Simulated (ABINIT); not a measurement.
LaS:

```
La S
1.0
     0.00000    2.92700    2.92700
     2.92700    0.00000    2.92700
     2.92700    2.92700    0.00000
La S
1 1
Direct
  0.00000 0.00000 0.00000
  0.50000 0.50000 0.50000
```

| Quantity | Value |
| --- | --- |
| Program | ABINIT 10.8.3 (patched build) |
| Task | single point |
| Functional | PBE |
| Potentials or basis | JTH PAW PBE v2.0 |
| Cutoff | 544 eV |
| k mesh | 8 × 8 × 8 |
| Occupations | fermi-dirac, width 0.05 eV |
| Spin | no spin polarisation |

On this cell: pressure 1.5 GPa; largest force zero by symmetry; band gap on the k mesh none (metal or under the smearing width).

The same run follows on a disturbed copy (atoms moved at random, drawn with an rms of 0.05 Å):

```xyz
2
Lattice="0.0000 2.9270 2.9270 2.9270 0.0000 2.9270 2.9270 2.9270 0.0000" Properties=species:S:1:pos:R:3 pbc="T T T"
La    0.0097   -0.0394    0.0270
S     2.8861    2.9514    2.9593
```

**Question.** What does the disturbed cell give?

**Answer.** The energy (extrapolated to zero smearing) moves by +10.9 meV/atom; pressure 1.7 GPa; largest force 0.531 eV/Å; band gap on the k mesh none (metal or under the smearing width).

Forces in eV/Å, atoms in the order of the input:
```
La  -0.329  0.416  0.034
S    0.329 -0.416 -0.034
```

Stress tensor (GPa, compression positive):
```
1.70 0.09 0.01
0.09 1.82 0.00
0.01 0.00 1.49
```

Time and hardware: of two timed runs behind this (PBE single point; inputs of 2 atoms), the shorter took 19 s of wall time and the longer 2.7 min, on one thread of Arm Neoverse V2. Launch command: `abinit run.abi > log 2>&1`. The hosts were shared with other jobs.
